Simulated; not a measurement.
# SnAu: a faulty run and its cure

Someone meant to compute SnAu with PBE, plane waves and PAW and wrote this input.

```yaml
crystal:
  lattice:
    - [4.3139984447, 0.0, 0.0]
    - [-2.1569992223, 3.736032245, 0.0]
    - [0.0, 0.0, 5.512]
  atoms:
    - { symbol: Sn, position: [0.3333333333, 0.6666666667, 0.25] }
    - { symbol: Sn, position: [0.6666666667, 0.3333333333, 0.75] }
    - { symbol: Au, position: [0.0, 0.0, 0.0] }
    - { symbol: Au, position: [0.0, 0.0, 0.5], spin: 2.0 }
basis:
  ecutwfc: 420
kpoints:
  mp_grid: { grid: [12, 12, 8] }
hamiltonian:
  xc: pbe
scf:
  occupations: { method: gaussian, width: 0.1 }
output:
  forces: true
  stress: true
  eigenvalues: true
  populations: true
magnetization:
  spin_polarized: false
```

Command:

```bash
dft run input.yaml --threads 1 --pin off --max-ram 2560MiB --backend cpu --events-out ev --progress --plain --runs-dir out
```

From the log:

```text
Error: inconsistent input (magnetization.spin_polarized): false but per-atom `spin:`, `per_species`, `initial_magnetization`, `magnetic_field`, or `spin_locking` is set
```

Problem. What is the cause?
A. A cutoff meant in rydberg typed as eV
B. Two atoms' positions swapped
C. Starting moments without spin polarisation
D. A relaxation cut at too few steps
E. Too few SCF iterations allowed

Solution. C. Moments need two spin channels. The cure is the moments removed, as this run is meant to be without spin (a magnetic crystal would need spin polarisation switched on instead).

Fix:

```diff
 crystal:
   atoms:
-    - { symbol: Au, position: [0.0, 0.0, 0.5], spin: 2.0 }
+    - { symbol: Au, position: [0.0, 0.0, 0.5] }
-magnetization:
-  spin_polarized: false
```

The mended run converges, with a pressure of 6.63 GPa, no gap.

Time of the mended run: 18 s on 1 thread of Arm Neoverse V2, with other jobs on the host, peak memory 0.49 GiB.